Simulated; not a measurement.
# BiPO4, one structure, two calculations

Cell: a structure deposited in the COD whose atoms were relaxed with PBE, the cell held.

```
CELL_PARAMETERS angstrom
4.71000 0.00000 0.00000
0.00000 7.06000 0.00000
-0.53550 0.00000 4.85053
ATOMIC_POSITIONS crystal
Bi 0.15695 0.00000 0.13658
Bi 0.84305 0.50000 0.86342
P 0.32078 0.50000 0.37044
P 0.67922 0.00000 0.62956
O 0.18128 0.67112 0.20636
O 0.81872 0.17112 0.79364
O 0.18124 0.32888 0.20637
O 0.81876 0.82888 0.79363
O 0.25962 0.49999 0.67782
O 0.74038 0.99999 0.32218
O 0.64907 0.50000 0.37824
O 0.35093 0.00000 0.62176
```

Atom numbers follow the list; atoms alike are taken as one site, whose name carries the number of the first.

First run. Computed with an electronic-structure code: DFT, PBE, plane waves and PAW, scalar-relativistic, 420 eV cutoff, Γ-centred 5×3×4 k-points, Fermi–Dirac smearing 0.02 eV.

```
site  atom  V_zz (10²¹ V/m²)     η
  Bi     1             -9.97  0.46
   P     3             -1.32  0.34
  O5     5              9.02  0.52
  O9     9              9.10  0.72
 O11    11              7.61  0.87
```

Second run. The same atoms and settings, except that the functional is r2SCAN and the cutoff is 500 eV.

Q: What does the second run give?

A: 

```csv
site,atom,V_zz,η,change of V_zz
Bi,1,-11.71,0.41,-1.74
P,3,-1.43,0.37,-0.11
O5,5,9.16,0.48,+0.14
O9,9,9.23,0.68,+0.13
O11,11,7.81,0.79,+0.20
```

The largest change of V_zz is on Bi, from -9.97 to -11.71. In per cent, |V_zz| changes by +17 on Bi, +8 on P, +1 to +3 on O (all sites that start above 0.5).

Spin–orbit coupling is left out, which by the program's warning shifts gradients at and beside heavy atoms such as Bi by some per cent, and by up to a factor of two.
For the first run: At this cell the principal stresses reach 5 GPa in size with PBE, which can matter for small gradients.
For the second run: The largest force is 0.6 eV/Å, so the atoms aren't at the calculated equilibrium and relaxing them would move these values.

Time and hardware: of two timed runs behind this (inputs of 12 atoms), the shorter took 75 s of wall time and the longer 4.3 min, on one thread of Arm Neoverse V1. Launch command: `dft run input.yaml --threads 1 --pin off --max-ram 2560MiB --backend cpu --events-out ev --progress --plain --runs-dir out`. The hosts were shared, so the times are rough. The program was a development build.
